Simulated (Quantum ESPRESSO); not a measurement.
**Bi2Te2Se: equation of state with PBE**

The system is Bi2Te2Se.

```
CELL_PARAMETERS angstrom
2.16097 1.24764 10.58557
-2.16097 1.24764 10.58557
0.00000 -2.49527 10.58557
ATOMIC_POSITIONS crystal
Bi 0.39172 0.39172 0.39172
Bi 0.60828 0.60828 0.60828
Te 0.78040 0.78040 0.78040
Te 0.21960 0.21960 0.21960
Se 0.00000 0.00000 0.00000
```

The cell is a database's computed one.

```json
{
  "Program": "Quantum ESPRESSO 7.5",
  "Task": "equation of state",
  "Functional": "PBE",
  "Potentials or basis": "GBRV 1.5 PBE",
  "Cutoff": "612 eV",
  "Density cutoff": "4898 eV",
  "k mesh": "7 × 7 × 7",
  "Occupations": "fermi-dirac, width 0.05 eV",
  "Spin": "no spin polarisation"
}
```

The equilibrium volume is 34.84 Å³/atom, the bulk modulus at fixed shape and positions is 47 GPa and the pressure derivative of the bulk modulus is 4.5.

Energy against volume, from the lowest point:
| volume (Å³/atom) | energy (meV/atom) |
| --- | --- |
| 32.193 | 33.95 |
| 32.878 | 17.92 |
| 33.563 | 7.28 |
| 34.248 | 1.47 |
| 34.933 | 0.00 |
| 35.618 | 2.42 |
| 36.303 | 8.33 |

All runs of the series together: 50 min on 2 threads of Arm Neoverse V2, with other jobs on the host.

Caveat: the cell was scaled at fixed shape and fractional positions, which overstates the stiffness of a crystal with free parameters, most of all of layers and chains.
